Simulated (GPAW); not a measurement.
# CSO (Cm) in GPAW: a series of runs

One crystal, CSO, is run at these levels: LDA; tasks: G0W0 quasiparticle levels, optical spectrum by the Bethe-Salpeter equation.

All numbers are computed with GPAW 26.7.0; they aren't measurements. Logs are shortened: lines on timing, memory, paths and dates and some standing lists are left out, and cuts for length are marked. The log counts tension as positive stress, the text compression.

## (1) The structure

Symmetry: Cm, No. 8, monoclinic system. Conventional cell: a = 5.201 Å, b = 7.256 Å, c = 4.245 Å, α = 90.00°, β = 102.67°, γ = 90.00°. S (site symmetry m) is surrounded by 1 C at 1.56 Å. O (site symmetry m) is surrounded by 1 C at 1.18 Å. C (site symmetry m) has 1 O at 1.18 Å as nearest neighbours.

The cell comes from a database or a generator and needn't be the stable form of this composition.

## (2) G0W0 quasiparticle levels, LDA

run.py

```python
import json
import numpy as np
from ase import Atoms
from ase.dft.bandgap import bandgap
from ase.io import write
from gpaw import GPAW, PW
from gpaw.response.g0w0 import G0W0

atoms = Atoms(['S', 'O', 'C'],
              cell=[[2.600716, -3.627861, 0.0],
                    [2.600716, 3.627861, 0.0],
                    [-0.93099, 0.0, 4.141623]],
              scaled_positions=[[0.311682, 0.311682, 0.998505],
                                [0.783742, 0.783742, 0.436429],
                                [0.580387, 0.580387, 0.248345]],
              pbc=True)

calc = GPAW(mode=PW(600),
            xc='LDA',
            kpts={'size': (2, 2, 2), 'gamma': True},
            occupations={'name': 'fermi-dirac', 'width': 0.001},
            nbands=17,
            convergence={'density': 1e-06},
            symmetry={'point_group': False},
            maxiter=150,
            txt='gpaw.txt')
atoms.calc = calc
energy = atoms.get_potential_energy()
calc.write('gs.gpw')
write('result.traj', atoms)
print(f'Energy: {energy:.6f} eV')
print('Fermi level:', round(calc.get_fermi_level(), 4), 'eV')
print(f'Gap: {bandgap(calc)[0]:.4f} eV, direct: {bandgap(calc, direct=True)[0]:.4f} eV')

calc.diagonalize_full_hamiltonian(nbands=237)
calc.write('full.gpw', mode='all')

ibz = calc.get_ibz_k_points()
gap, vbm, cbm = bandgap(calc, output=None)
gap, direct, _ = bandgap(calc, direct=True, output=None)
gamma = int(np.abs(ibz).sum(1).argmin())
kpts = sorted({gamma, vbm[1], cbm[1], direct[1]})
gw = G0W0(calc='full.gpw',
          filename='gw',
          ecut=120,
          ecut_extrapolation=True,
          relbands=(-2, 2),
          kpts=kpts,
          integrate_gamma='WS',
          ppa=True)
gw.calculate()
results = {mode: {key: np.asarray(r[key]).tolist() for key in ['f', 'eps', 'vxc', 'exx', 'sigma', 'Z', 'qp', 'sigma_eskn']}
           for mode, r in gw.all_results.items()}
json.dump({'kpts': ibz[kpts].tolist(), 'results': results}, open('gw.json', 'w'))
for mode, r in results.items():
    f, qp = np.array(r['f']), np.array(r['qp'])
    print(mode, 'quasiparticle energies (eV):')
    print(qp.round(3))
    print(mode, 'gap:', round(qp[f < 0.5].min() - qp[f > 0.5].max(), 4), 'eV')
```

Potentials or basis: the program's PAW data sets (release 1.2.1) made for this functional, pw.

The run is started by

```
$ OMP_NUM_THREADS=1 python run.py
```

gpaw.txt:

```text
__  _  _
 | _ |_)|_||  |
 |__||  | ||/\| - 26.7.0

Input parameters:
  mode=PW(ecut=600.0),
  convergence={'density': 1e-06},
  kpts=MonkhorstPack(size=(2, 2, 2), gamma=True),
  maxiter=150,
  nbands=17,
  occupations=Occupations(name='fermi-dirac', width=0.001),
  symmetry=Symmetry(point_group=False),
  xc=XC(name='LDA')

Diagonalizing LCAO Hamiltonian
Converting LCAO to pw mode

       S

              O
            C

Atoms  # Å, Bohr magnetons
|   | symbol |        x |         y |        z |    initial magnetic moments |
|---|--------|----------|-----------|----------|-----------------------------|
| 0 |      S | 0.691595 | -0.000000 | 4.135431 | ( 0.0000,  0.0000,  0.0000) |
| 1 |      O | 3.670270 |  0.000000 | 1.807524 | ( 0.0000,  0.0000,  0.0000) |
| 2 |      C | 2.787637 | -0.000000 | 1.028551 | ( 0.0000,  0.0000,  0.0000) |

Unit cell  # Å
| periodic |         x |         y |        z |  lengths |     angles |
|----------|-----------|-----------|----------|----------|------------|
|      yes |  2.600716 | -3.627861 | 0.000000 | 4.463754 |  97.341326 |
|      yes |  2.600716 |  3.627861 | 0.000000 | 4.463754 |  97.341326 |
|      yes | -0.930990 |  0.000000 | 4.141623 | 4.244972 | 108.728558 |

Number of symmetries: 1
Symmetry operations  # r_c * U_cc + t_c -> r_c
|   | kind |            matrix            |
|---|------|------------------------------|
| 0 |  E   |  1, 0, 0,  0, 1, 0,  0, 0, 1 |

BZ-sampling:
  Number of BZ points: 8
  Number of IBZ points: 8

  Monkhorst-Pack size: [2, 2, 2]
  Monkhorst-Pack shift: [0.25, 0.25, 0.25]

K-points  # in reciprocal-cell coordinates
|   |                                coordinates |     weight |
|---|--------------------------------------------|------------|
| 0 | (  0.00000000,   0.00000000,   0.00000000) | 0.12500000 |
| 1 | (  0.00000000,   0.00000000,   0.50000000) | 0.12500000 |
| 2 | (  0.00000000,   0.50000000,   0.00000000) | 0.12500000 |
| 3 | (  0.00000000,   0.50000000,   0.50000000) | 0.12500000 |
| 4 | (  0.50000000,   0.00000000,   0.00000000) | 0.12500000 |
| 5 | (  0.50000000,   0.00000000,   0.50000000) | 0.12500000 |
| 6 | (  0.50000000,   0.50000000,   0.00000000) | 0.12500000 |
| 7 | (  0.50000000,   0.50000000,   0.50000000) | 0.12500000 |

Plane wave coefficients: 2620
Cutoff: 600.0 eV

Spin-components: 1 (collinear spins)
Bands:           17
Projectors:      15
Spin-degeneracy: 2
Datatype:        complex128

Parallelization:
  kpt:    1
  domain: 1
  band:   1

Density:
  Valence electrons: 16.0
  Components: 1
  Grid points: [27 27 24]
  Charge: 0.0  # |e|

Potential:
  Grid points: [27 27 24]

species:
  S:
    name:    Sulfur
    Z:       16.0
    valence: 6
    core:    10
    charge:  0.0  # [|e|]
    compensation charges:
      type: gauss
      rc: 0.24  # [Å]
      lmax: 2
    cutoffs:
      filter: 1.77  # [Å]
      core: 1.66  # [Å]
    projectors
    | kind |    occ | energy [eV] | rcut [Å] |
    |------|--------|-------------|----------|
    |   3s |  2.000 |     -17.278 |    0.974 |
    |   3p |  4.000 |      -7.106 |    0.979 |
    |    s |        |       9.933 |    0.974 |
    |    p |        |      20.105 |    0.979 |
    |    d |        |       0.000 |    0.900 |

    Using partial waves for S as LCAO basis

  O:
    name:    Oxygen
    Z:       8.0
    valence: 6
    core:    2
    charge:  0.0  # [|e|]
    compensation charges:
      type: gauss
      rc: 0.21  # [Å]
      lmax: 2
    cutoffs:
      filter: 1.17  # [Å]
      core: 0.83  # [Å]
    projectors
    | kind |    occ | energy [eV] | rcut [Å] |
    |------|--------|-------------|----------|
    |   2s |  2.000 |     -23.752 |    0.688 |
    |   2p |  4.000 |      -9.195 |    0.598 |
    |    s |        |       3.459 |    0.688 |
    |    p |        |      18.016 |    0.598 |
    |    d |        |       0.000 |    0.619 |

    Using partial waves for O as LCAO basis

  C:
    name:    Carbon
    Z:       6.0
    valence: 4
    core:    2
    charge:  0.0  # [|e|]
    compensation charges:
      type: gauss
      rc: 0.20  # [Å]
      lmax: 2
    cutoffs:
      filter: 1.14  # [Å]
      core: 1.14  # [Å]
    projectors
    | kind |    occ | energy [eV] | rcut [Å] |
    |------|--------|-------------|----------|
    |   2s |  2.000 |     -13.639 |    0.635 |
    |   2p |  2.000 |      -5.414 |    0.635 |
    |    s |        |      13.573 |    0.635 |
    |    p |        |      21.797 |    0.635 |
    |    d |        |       0.000 |    0.635 |

    Using partial waves for C as LCAO basis

Reference energy: -13871.294550  # eV

eigensolver:
  PPCG
  Converge bands: occupied
  niter=2

density mixing:
  MSR1-Mixer
  Pratt-step length: 0.05
  Maximum mixing coefficient: 0.75
  Old densities: 10
  SVD Regularization: 0.005
  Good broyden scale: 1.0
  Trust region scale: 1.0
  Backstep threshold: 4.0
  History deletion threshold: 6.0
  Fourier metric: weight=20.0, sigma=0.015

occupation numbers:
  Fermi-Dirac:
    width: 0.0010  # eV

poisson solver:
  ecut: 4800.0  # eV

xc functional:
  name: None

convergence criteria:
- Maximum integral of absolute [dens]ity change: 1e-06 electrons / valence electron
- Maximum [total energy] change in last 3 cyles: 0.0005 eV / valence electron
- Maximum integral of absolute [eigenst]ate change: 4e-08 eV^2 / valence electron
maximum number of iterations: 150

SCF iterations
|iter     | |      energy | eigst |  dens |
|---------|-|-------------|-------|-------|
|iter:   1| |  -22.698680 | +0.52 |       |
|iter:   2| |  -22.405717 | -1.61 | -0.91 |
|iter:   3| |  -21.588680 | -1.50 | -0.97 |
|iter:   4| |  -21.562615 | -2.48 | -1.45 |
|iter:   5| |  -21.555207 | -3.06 | -1.79 |
|iter:   6| |  -21.554516 | -3.74 | -2.27 |
|iter:   7| |  -21.554417c| -5.01 | -2.79 |
|iter:   8| |  -21.554426c| -5.81 | -3.22 |
|iter:   9| |  -21.554425c| -7.20 | -3.92 |
|iter:  10| |  -21.554426c| -7.46c| -4.58 |
|iter:  11| |  -21.554426c| -8.14c| -5.27 |
|iter:  12| |  -21.554426c| -8.67c| -6.09c|

Converged in 12 steps
Energy contributions relative to reference atoms: (reference = -13871.294550)

Energy contributions:
  Kinetic:          21.535603
  Coulomb:         -24.641311
  Zero:              0.223637
  External:          0.000000
  Xc:              -18.672355
  Entropy:          -0.000000
  Spinorbit:         0.000000
  ----------------------------
  Free energy:     -21.554426
  Extrapolated:    -21.554426

dipole moment: (-2.959389, 0.000000, 12.584707)  # |e|*Ang

Fermi level: -0.561
Eigenvalues  # (at kpt = [0.000, 0.000, 0.000])
| band index |      eig [eV] | occ [0-2] |
|------------|---------------|-----------|
|          0 |       -23.380 |     2.000 |
|          1 |       -15.793 |     2.000 |
|          2 |        -8.931 |     2.000 |
|          3 |        -6.739 |     2.000 |
|          4 |        -6.674 |     2.000 |
|          5 |        -6.482 |     2.000 |
|          6 |        -2.714 |     2.000 |
|          7 |        -2.596 |     2.000 |
|          8 |         2.332 |     0.000 |
|          9 |         2.351 |     0.000 |
|         10 |         2.731 |     0.000 |
|         11 |         5.828 |     0.000 |
|         12 |         8.463 |     0.000 |
|         13 |         9.102 |     0.000 |
|         14 |        10.115 |     0.000 |
|         15 |        10.369 |     0.000 |
|         16 |        11.955 |     0.000 |

Gap: 4.833 eV
Transition (v -> c):
  (s=0, k=4, n=7, [0.50, 0.00, 0.00]) -> (s=0, k=6, n=8, [0.50, 0.50, 0.00])
Direct/indirect transitions are different
Direct gap: 4.928 eV
Transition at: (s=0, k=0, n=7, [0.00, 0.00, 0.00])
# Writing to gs.gpw (mode='')

Matrix size: 2620x2620
# Writing to full.gpw (mode='all')
```

Run time: 4.4 min. Hardware: 1 thread of Arm Neoverse V2, shared host; peak memory 0.83 GiB.

The run converged, but some of its settings lie outside the range that counts as converged, so its numbers aren't taken as properties of the crystal.

Results:

| Quantity | Value |
| --- | --- |
| Free energy | -21.5544 eV |
| Band gap on the k mesh, mean-field level | 4.83 eV, indirect (least direct gap 4.93 eV) |
| Quasiparticle gap | 8.98 eV |
| Least direct quasiparticle gap | 9.13 eV |

Caveat: the k mesh is coarse (spacing up to 0.76 Å⁻¹), so the values aren't converged; the quasiparticle gap is taken among the few k points that were corrected; the k mesh is too small for a converged quasiparticle gap; the long-wavelength limit can be off by a per cent or two.

(Part 1 of 2 ends here.)
